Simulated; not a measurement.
# BiF3 with Al replacing Bi: which input changes reach the field gradients?

Cell: a supercell of BiF3 (space group Pnma) built from a COD entry, with all atoms left at the host's positions.

Space group Cm (No. 8); a = 9.6828, b = 14.0306, c = 8.1542 Å, β = 126.42°.

```
site  Wyckoff  site symmetry       x       y       z
  Al       2a              m  0.4651  0.5000  0.6453
 Bi2       2a              m  0.9651  0.5000  0.6453
 Bi3       4b              1  0.3198  0.2500  0.8547
 Bi5       2a              m  0.4302  0.5000  0.1453
 Bi6       2a              m  0.9302  0.5000  0.1453
 Bi7       4b              1  0.2849  0.2500  0.3547
  F9       4b              1  0.7188  0.4039  0.8348
 F10       4b              1  0.2188  0.4039  0.8348
 F11       4b              1  0.3840  0.3461  0.6652
 F12       4b              1  0.8840  0.3461  0.6652
 F13       4b              1  0.3660  0.5961  0.3348
 F14       4b              1  0.8660  0.5961  0.3348
 F15       4b              1  0.0312  0.1539  0.1652
 F16       4b              1  0.0312  0.6539  0.1652
 F25       2a              m  0.1705  0.0000  0.4639
 F26       2a              m  0.1705  0.5000  0.4639
 F27       4b              1  0.2066  0.7500  0.0361
 F29       2a              m  0.0434  0.5000  0.9639
 F30       2a              m  0.0434  0.0000  0.9639
 F31       4b              1  0.0795  0.2500  0.5361
```

One atom of each set is listed; the run and its k-mesh use a cell of 32 atoms with edges of 8.52, 8.15, 9.61 Å.

Reference run. Method: Kohn–Sham DFT, PBE, plane waves and PAW, scalar-relativistic, 420 eV cutoff, Γ-centred 3×3×3 k-points, Fermi–Dirac smearing 0.01 eV.

It gives V_zz (10²¹ V/m²) Al 0.87 (η 0.36), F30 13.53 (η 0.47), Bi5 9.75 (η 0.66), among others. Each of these runs changes the input as listed (caps on SCF iterations aside):

A. scf.initial_density.chi_scale: not typed → 0.3
B. basis.ecutwfc: not typed → 800 eV

(1) How does each run end, and how far do the gradients move?

## Answers

(1) 

```
run  Al V_zz (η)  F30 V_zz (η)  Bi5 V_zz (η)  largest change of a gradient tensor, all atoms       note
  A  0.87 (0.36)  13.53 (0.47)   9.75 (0.66)                                            0.00  converged
  B  0.87 (0.36)  13.56 (0.47)   9.76 (0.66)                                            0.04  converged
```

Run B moves them most, on F30 (V_zz from 13.53 to 13.56); against its own size the tensor moves most on F12 among sites above 0.3 (by 0.03, V_zz from -7.09 to -7.11).

On the reference run: The defect repeats with the cell of 32 atoms, so it feels its images: sites between two images don't show the values beside a lone defect, and zeros or small values of η there can come from the images' arrangement. Bi and F carry a gradient in the pure host already, so the values there aren't the defect's effect alone. Spin–orbit coupling is left out, which by the program's warning shifts gradients at and beside heavy atoms such as Bi by some per cent, and by up to a factor of two. The neighbours have not yet relaxed around the defect (largest force 2.2 eV/Å), so a real crystal will differ.

Time and hardware: 3 timed runs behind this (inputs of 32 atoms) took 2.5 to 7.2 min of wall time each, on one thread of Arm Neoverse V1. Launch command: `dft run input.yaml --threads 1 --pin off --max-ram 3072MiB --backend cpu --events-out ev --progress --plain --runs-dir out`. The machines were shared with other jobs. The program was a development build.
